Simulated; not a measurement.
Relaxed bulk AlGaAs2:

Space group R3m:H (No. 160). a = 4.057 Å, b = 4.057 Å, c = 19.870 Å, α = 90.00°, β = 90.00°, γ = 120.00°
```json
{"atom": "Al", "site": "3a", "symmetry": "3m", "x": "0.0000", "y": "0.0000", "z": "0.0003"}
{"atom": "Ga", "site": "3a", "symmetry": "3m", "x": "0.3333", "y": "0.6667", "z": "0.1665"}
{"atom": "As", "site": "3a", "symmetry": "3m", "x": "0.6667", "y": "0.3333", "z": "0.2087"}
{"atom": "As", "site": "3a", "symmetry": "3m", "x": "0.3333", "y": "0.6667", "z": "0.0412"}
```

Miller indices refer to the conventional cell of R3m (No. 160), a = 4.057 Å, b = 4.057 Å, c = 19.870 Å, α = 90.00°, β = 90.00°, γ = 120.00°. The bulk's gap is 0.68 eV.

The (001) slab of 8 planes, 10.8 Å thick with 15 Å of vacuum as cut; outer planes As (top) and Al (bottom).

These are results of DFT PBE, scalar-relativistic, plane waves, PAW, not measurements. Plane waves to 420 eV, a k mesh through Γ of 9×9×1 on the computed 8-atom cell and Gaussian smearing (0.05 eV); no spin polarisation. A dipole correction removes the field between periodic images along c.

This cut of an insulator is polar or leaves open shells, so the slab is metallic here; real surfaces compensate by reconstruction or adsorbates.

Results for the relaxed slab:

```yaml
Surface_energy_mean_of_both_faces: 1.30 J/m²
Gap_of_the_slab_on_the_mesh: none (metal or semimetal)
Work_function: 5.83 eV (top), 3.36 eV (bottom)
Dipole_of_the_slab_along_+c_per_cell: -0.19 e·Å
```

Relaxation lowers the energy by 0.042 J/m² a face; the largest move is 0.122 Å.

| plane (bottom to top) | atoms | spacing to next, bulk (Å) | relaxed (Å) | change (%) |
| --- | --- | --- | --- | --- |
| 1 | Al | 0.813 | 0.712 | -12.4 |
| 2 | As | 2.490 | 2.620 | +5.2 |
| 3 | Ga | 0.838 | 0.784 | -6.5 |
| 4 | As | 2.482 | 2.554 | +2.9 |
| 5 | Al | 0.813 | 0.753 | -7.4 |
| 6 | As | 2.490 | 2.607 | +4.7 |
| 7 | Ga | 0.838 | 0.861 | +2.7 |
| 8 | As |  |  |  |

Gaps are read on the k points sampled, so a band crossing between them can be missed.

Wall times, where recorded: PBE single point (8 atoms), 32 s on one thread (processor not recorded); PBE cell relaxation (4 atoms), 58 s on 4 threads of Arm Neoverse V2; PBE relaxation (8 atoms), 2.1 min on one thread (processor not recorded). Launch command of the longest: `dft run input.yaml --threads 1 --pin off --max-ram 3072MiB --backend cpu --events-out ev --progress --plain --runs-dir out`. Each time covers all that its run computed. Some hosts were shared, so the times are rough. The program was a development build.
